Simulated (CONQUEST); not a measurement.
**TaP under changes of volume**

One of the cells (15.788 Å³/atom); the others are scaled copies at fixed shape and fractional positions:

```
Ta P
1.0
     3.33000    0.00000    0.00000
     0.00000    3.33000    0.00000
     0.00000    0.00000   11.39000
Ta P
4 4
Direct
  0.00000 0.50000 0.25000
  0.50000 0.00000 0.75000
  0.00000 0.00000 0.00000
  0.50000 0.50000 0.50000
  0.00000 0.50000 0.75000
  0.50000 0.00000 0.25000
  0.00000 0.00000 0.50000
  0.50000 0.50000 0.00000
```

Measurements of this composition are mostly on another form, of space group No. 109.

- Program: CONQUEST 1.3
- Functional: PBE
- Potentials or basis: PseudoDojo NC PBE, DZP, grid of 32 × 32 × 108 points
- k mesh: 8 × 8 × 3
- Occupations: fermi-dirac, width 0.05 eV
- Spin: no spin polarisation

```tsv
volume (Å³/atom)	energy over the lowest point (meV/atom)	pressure (GPa)
14.841	246.24	36.7
15.156	179.78	30.9
15.472	124.37	25.3
15.788	79.70	20.0
16.104	?	?
16.419	18.57	11.5
16.735	0.00	7.5
```

Question: What does the run at 16.104 Å³/atom give?

Answer: Energy over the lowest point 45.03 meV/atom; pressure 15.5 GPa.

Worked out: A Birch-Murnaghan fit of order 3 (a polynomial in V^(-2/3)) to the other rows has no minimum within the range. It gives 44.72 meV/atom at 16.104 Å³/atom, against the run's 45.03, and -dE/dV = 15.5 GPa, against 15.5.

Energies are extrapolated to zero smearing.

Run times: 7 timed runs behind this (PBE equation of state) needed 2.2 to 2.4 min of wall time each (median 2.4 min), on one thread of AMD EPYC 7B13 (Zen 3). Launch command: `OMP_NUM_THREADS=1 Conquest`. The hosts were shared, so the times are rough.
